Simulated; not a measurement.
Level of theory: DFT PBE, scalar-relativistic, plane waves, PAW. All cells share a 420 eV cutoff and Γ-centred k meshes spaced at most about 0.3 Å⁻¹ (2π included). No spin polarisation.

Temperature and zero-point effects are left out.

Compare these two cells of Ga2O3, each relaxed at this level.

A.

```cif
data_structure
_symmetry_space_group_name_H-M 'Amm2'
_symmetry_Int_Tables_number 38
_cell_length_a 3.0933
_cell_length_b 3.9701
_cell_length_c 9.6041
_cell_angle_alpha 90.000
_cell_angle_beta 90.000
_cell_angle_gamma 90.000
_cell_volume 117.94
loop_
_atom_site_label
_atom_site_type_symbol
_atom_site_symmetry_multiplicity
_atom_site_Wyckoff_symbol
_atom_site_fract_x
_atom_site_fract_y
_atom_site_fract_z
_atom_site_occupancy
Ga1 Ga 2 a 0.00000 0.00000 0.10098 1
Ga2 Ga 2 b 0.50000 0.50000 0.28175 1
O1 O 2 a 0.00000 0.50000 0.16124 1
O2 O 2 b 0.50000 0.50000 0.47388 1
O3 O 2 b 0.50000 0.00000 0.24223 1
```

B.

```cif
data_structure
_symmetry_space_group_name_H-M 'R-3c:H'
_symmetry_Int_Tables_number 167
_cell_length_a 5.0574
_cell_length_b 5.0574
_cell_length_c 13.6231
_cell_angle_alpha 90.000
_cell_angle_beta 90.000
_cell_angle_gamma 120.000
_cell_volume 301.77
loop_
_atom_site_label
_atom_site_type_symbol
_atom_site_symmetry_multiplicity
_atom_site_Wyckoff_symbol
_atom_site_fract_x
_atom_site_fract_y
_atom_site_fract_z
_atom_site_occupancy
Ga1 Ga 12 c 0.66667 0.33333 0.18920 1
O1 O 18 e 0.63651 0.66667 0.41667 1
```

Task: Which would you expect to be lower, and how large is the difference?

Result: B is lower, by 33 meV/atom. A has space group Amm2 (No. 38), 11.8 Å³/atom and a gap of 2.10 eV on its mesh; B has the corundum type, space group R-3c (No. 167), 10.1 Å³/atom and a gap of 2.40 eV. Counting O atoms around Ga (those within 1.25 times the shortest such distance or 1.15 times the sum of covalent radii; a slash parts the counts of unlike sites), A has Ga 5/6 and B has Ga 6. The denser one is the lower, and pressure would at first widen the difference. In A, around Ga on its first site lie 6 O at 1.97–2.07 Å; around Ga on its second site lie 5 O at 1.85–2.02 Å; O on its first site has 2 Ga at 1.93 Å and 2 Ga at 2.07 Å; 2 more sites not described. In B, around Ga lie 3 O at 1.95 Å and 3 O at 2.11 Å; around O lie 2 Ga at 1.95 Å and 2 Ga at 2.11 Å. Origin: A, invented; B, reached from a cell as deposited in COD, among other starts. Shaken at random and relaxed again, A came back. Shaken at random and relaxed again, B came back. The lowest form computed isn't among them: it has space group C2/m (No. 12), 11.0 Å³/atom, is reached from a Materials Project cell and lies 30 meV/atom below the best shown. Checks on A: phonons real on a 2×2×2 q mesh, imaginary between its points (to 10i cm⁻¹, which can come from the interpolation).

Kohn–Sham gaps at this level usually fall short of measured ones. Some structure types and database cells were kept out of the candidates from the start, so a known form may be missing.

Corundum-type B is favoured over A, but neither is the ground state: the C2/m form lies lower still, in line with the known stability of monoclinic β-Ga2O3. Full sixfold coordination probably helps B by giving a favourable electrostatic energy, whereas A pays for a five-coordinate Ga site and a less even bonding network. Neither density nor coordination number alone sets the order, however, since β-Ga2O3 is less dense than corundum and has half its Ga in tetrahedra. Ga³⁺, with its filled d shell, has no ligand-field preference for octahedra, and short, partly covalent Ga–O bonds make fourfold sites competitive. Five-coordination in A evidently doesn't bring the same gain.

Compression should favour B over the C2/m form too, consistent with corundum-type Ga2O3 being the known denser polymorph. A's return after random displacement suggests a local minimum, but doesn't show how large a barrier separates it from the lower forms.
